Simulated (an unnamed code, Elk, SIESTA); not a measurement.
# PBEsol bulk modulus of 10 crystals in 3 set-ups

The same calculation (PBEsol, Γ-centred k mesh with a spacing near 0.25 Å⁻¹, Fermi-Dirac smearing of 0.05 eV, no spin-orbit coupling) was run on each cell with:

- A: SIESTA, PseudoDojo 0.4 standard (PBEsol files), converted to PSML, in atomic orbitals (DZP)
- B: unnamed-code LAPW, all-electron LAPW, scalar-relativistic
- C: Elk, APW+lo, large basis, all-electron

Moduli come from Birch-Murnaghan fits over scaled cells with fixed shape and fractions, which off cubic symmetry can lie above the relaxed values. Not every cell is the stable form of its formula. Spin polarisation and spin-orbit coupling are off unless named.

| crystal | A (GPa) | B (GPa) | C (GPa) |
| --- | --- | --- | --- |
| KCl (Fm-3m) | 18.81 | 18.44 | 18.43 |
| Sb (R-3m, 2 atoms) | 54.40 | 57.40 | 57.43 |
| Ru (P6_3/mmc, 2 atoms) | ? | 346.90 | 346.88 |
| Pb (Fm-3m) | ? | 49.21 | 48.99 |
| Pd (Fm-3m) | 196.57 | 204.97 | 204.95 |
| KF (Fm-3m) | 38.90 | 33.15 | 33.12 |
| GaN (F-43m) | 190.45 | 188.30 | 188.29 |
| TiB2 (P6/mmm, 3 atoms) | 257.56 | 266.97 | 266.98 |
| NaI (Fm-3m) | ? | 17.01 | 17.05 |
| TiSi (Amm2, 2 atoms) | 146.10 | 147.27 | 147.31 |

Task: Estimate what A gave in the places left open.

Result: In the rows shown A lies -0.81 % from the mean of the all-electron results in the median. The runs gave Ru 343.71 GPa (-0.92 %); Pb 44.70 GPa (-8.96 %); NaI 18.23 GPa (+7.05 %). The figures use the values as printed, and the reference carries errors of its own.

Wall time of the runs: PBEsol equation of state in the unnamed code (10 runs), 25 s to 6.6 min each on 1 to 2 threads. They ran on various AMD EPYC, Arm Neoverse and Intel Xeon processors. The hosts were shared, and the unnamed code was a development build.
